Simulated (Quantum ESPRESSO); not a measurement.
NiPt under changes of volume

One of the cells (13.139 Å³/atom); the others are scaled copies at fixed shape and fractional positions:

```
CELL_PARAMETERS angstrom
2.70994 0.00000 0.00000
0.00000 2.70994 0.00000
0.00000 0.00000 3.57832
ATOMIC_POSITIONS crystal
Pt 0.00000 0.00000 0.00000
Ni 0.50000 0.50000 0.50000
```

The cell comes from a database or a generator and needn't be the stable form of this composition.

| Quantity | Value |
| --- | --- |
| Program | Quantum ESPRESSO 7.5 |
| Functional | PBEsol |
| Potentials or basis | GBRV 1.5 PBEsol |
| Cutoff | 612 eV |
| Density cutoff | 4898 eV |
| k mesh | 10 × 10 × 8 |
| Occupations | fermi-dirac, width 0.05 eV |
| Spin | collinear spin, ferromagnetic start |
| Starting moments | [0.0, 1.0] μB |

| volume (Å³/atom) | energy over the lowest point (meV/atom) | pressure (GPa) | moment (μB per cell) |
| --- | --- | --- | --- |
| 12.351 | 16.03 | 10.4 | 1.04 |
| 12.614 | 3.24 | 4.3 | 1.08 |
| 12.876 | 0.00 | -1.1 | 1.11 |
| 13.139 | 5.20 | -5.9 | 1.13 |
| 13.402 | ? | ? | ? |
| 13.665 | 37.14 | -13.9 | 1.17 |
| 13.928 | 62.15 | -17.1 | 1.19 |

Problem. What does the run at 13.402 Å³/atom give?

Solution. Energy over the lowest point 17.90 meV/atom; pressure -10.2 GPa; moment 1.15 μB per cell.

Worked out: A Birch-Murnaghan fit of order 3 (a polynomial in V^(-2/3)) to the other rows has its minimum at 12.84 Å³/atom with B0 = V·E''(V) = 256 GPa and B' = 5.1 at fixed shape and positions, which overstates the stiffness. It gives 17.88 meV/atom at 13.402 Å³/atom, against the run's 17.90, and -dE/dV = -9.8 GPa, against -10.2. A parabola through the other rows of the moment, of slope 0.0768 μB per Å³/atom there, gives 1.16 μB, against the run's 1.15.

Energies are extrapolated to zero smearing.

Timing: 7 timed runs behind this (PBEsol single point; inputs of 2 atoms) took 59 to 76 s of wall time each (median 63 s), on 2 MPI ranks of Arm Neoverse V2. Launch command: `OMP_NUM_THREADS=1 mpirun -n 2 pw.x -nk 2 -in pw.in > pw.out`. The hosts were shared with other jobs, which can slow a run.
